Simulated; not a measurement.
Runs of the program on MnIr. The structure is tetragonal, space group P4/mmm (No. 123). Conventional cell: a = 2.726 Å, b = 2.726 Å, c = 3.643 Å, α = 90.00°, β = 90.00°, γ = 90.00°. Ir (site symmetry 4/mmm) is surrounded by 8 Mn at 2.65 Å and 4 Ir at 2.73 Å. Mn (site symmetry 4/mmm) has 8 Ir at 2.65 Å and 4 Mn at 2.73 Å as nearest neighbours.

| spin | fixed moment (μB) | pressure (GPa) | moment (μB) |
| --- | --- | --- | --- |
| collinear, ferromagnetic start | 1.1 | (a) | 1.10 |
| collinear, ferromagnetic start | 5.8 | 36.9 | 5.80 |
| collinear, program default start | 0.0 | (b) | 0.00 |
| collinear, ferromagnetic start | 4.6 | 19.4 | 4.60 |
| collinear, ferromagnetic start | 6.9 | 59.3 | 6.90 |
| collinear, ferromagnetic start | 2.3 | -3.5 | 2.30 |
| collinear, ferromagnetic start | 3.4 | 7.2 | 3.40 |
| collinear, ferromagnetic start | 9.2 | 131.2 | 9.20 |

Alike in all rows: task single point; level PBE; potentials or basis built-in PAW; cell as given; k mesh 8 × 8 × 6; cutoff (eV) 420; smearing fermi-dirac 0.05 eV.

Question: Fill in the values left out.

Answer: (a) -12.8; (b) -17.2.

Caveats: the total moment is fixed, so each spin has its own Fermi level; the thresholds are loose for stress; the pressure on the cell as given is tens of GPa (some runs); the starting moments weren't kept (some runs).

Timing: 8 timed runs behind this (PBE single point; inputs of 2 atoms) needed 1.2 to 3.3 s of wall time each (median 2.7 s), on 2 threads of Arm Neoverse V2. Launch command: `dft run input.yaml --threads 2 --pin off --max-ram 5632MiB --backend cpu --events-out ev --progress --plain --runs-dir out`. The hosts were shared with other jobs. The program was a development build.
